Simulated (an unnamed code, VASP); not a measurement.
One calculation of Al, two programs

```
Al
1.0
     0.00000    2.02073    2.02073
     2.02073    0.00000    2.02073
     2.02073    2.02073    0.00000
Al
1
Direct
  0.00000 0.00000 0.00000
```

Alike in both runs: task relaxation of cell and atoms; functional PBE; k mesh 20 × 20 × 20; occupations fermi-dirac, width 0.15 eV; no spin polarisation.

```csv
,VASP,unnamed code
version,VASP 6.6.1,unnamed code
potentials or method,"VASP PAW PBE potentials, release 64 (Al)","scalar-relativistic, plane waves, PAW"
plane-wave cutoff (eV),600,420
valence electrons in the cell,3,3
```

|  | VASP | unnamed code | unnamed code less VASP |
| --- | --- | --- | --- |
| gap on the k mesh at the Fermi level, each at its own relaxed structure (eV) | none | none | - |
| relaxed volume (Å³/atom) | 16.50 | 16.51 | +0.011 |
| relaxed cell length with the largest relative difference (Å) | 2.858 | 2.858 | +0.0007 |

A gap of «none» marks a metal or a gap that the smearing closes.

Caveats: the relaxation stopped at its first step, so nothing moved.

How long it took:

|  | VASP | unnamed code |
| --- | --- | --- |
| wall time | not given | 4.5 s |
| run on | 1 core | 1 thread |
| processor | Intel Xeon 6975P-C (Granite Rapids) | Intel Xeon Platinum 8375C (Ice Lake) |
| launch command | `mpirun -np 1 vasp_std > vasp.out` | `dft run input.yaml --threads 1 --pin off --max-ram 2560MiB --backend cpu --events-out ev --progress --plain --runs-dir out` |

Each time is that of a single run on a host shared with other jobs, which can slow it. The unnamed code's time covers its whole relaxation, of 3 steps. The unnamed code was a development build.
